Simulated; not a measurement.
Theory: DFT PBE, scalar-relativistic, plane waves, PAW. Settings: cutoff 420 eV, Γ-centred meshes spaced at most about 0.3 Å⁻¹, and about 0.25 Å⁻¹ or finer for metals (2π included), Gaussian smearing. No spin polarisation.

Each guess is relaxed in cell and atoms at zero pressure, on a coarse mesh first where it starts far from rest and then on a converged one. The steps can't lower the symmetry of the start, but it can rise. Energies are static (0 K, no zero-point motion).

This guess for Mo2C isn't its lowest structure:

Space group Pn-3m:1 (No. 224). a = 4.747 Å, b = 4.747 Å, c = 4.747 Å, α = 90.00°, β = 90.00°, γ = 90.00°
```
atom  site  symmetry       x       y       z
  Mo    4b      .-3m  0.2500  0.2500  0.2500
   C    2a      -43m  0.0000  0.0000  0.0000
```

Problem. Where does the relaxation end?

Solution. Pn-3m at 17.8 Å³/atom → Pn-3m (cuprite type) at 15.0 Å³/atom. Conventional cell: a = 4.486 Å. Around Mo lie 2 C at 1.94 Å and 12 Mo at 3.17 Å; C is surrounded by 4 Mo at 1.94 Å.

```yaml
crystal:
  lattice:
    - [4.48592, 0.00000, 0.00000]
    - [0.00000, 4.48592, 0.00000]
    - [0.00000, 0.00000, 4.48592]
  atoms:
    - { symbol: Mo, position: [0.25000, 0.25000, 0.25000] }
    - { symbol: Mo, position: [0.75000, 0.75000, 0.25000] }
    - { symbol: Mo, position: [0.25000, 0.75000, 0.75000] }
    - { symbol: Mo, position: [0.75000, 0.25000, 0.75000] }
    - { symbol: C, position: [0.00000, 0.00000, 0.00000] }
    - { symbol: C, position: [0.50000, 0.50000, 0.50000] }
```

Problem. Compare it with the lowest Mo2C structure at this level.

Solution. It lies 1.14 eV/atom above the lowest of the 11 forms computed, a structure that the Crystallography Open Database (COD) lists. Space group Pbcn (No. 60), orthorhombic, a = 4.746 Å, b = 6.059 Å, c = 5.222 Å. Mo is surrounded by 3 C at 2.10–2.13 Å and 12 Mo at 2.89–3.03 Å; C has 6 Mo at 2.10–2.13 Å. That form has 12.5 Å³/atom and no gap on its mesh, nor has the guess's end. Counting C atoms around Mo (those within 1.25 times the shortest such distance or 1.15 times the sum of covalent radii), the guess's end has Mo 2 and the lowest form has Mo 3.

Some candidate types were left out of the draw beforehand, so a known form may be missing.
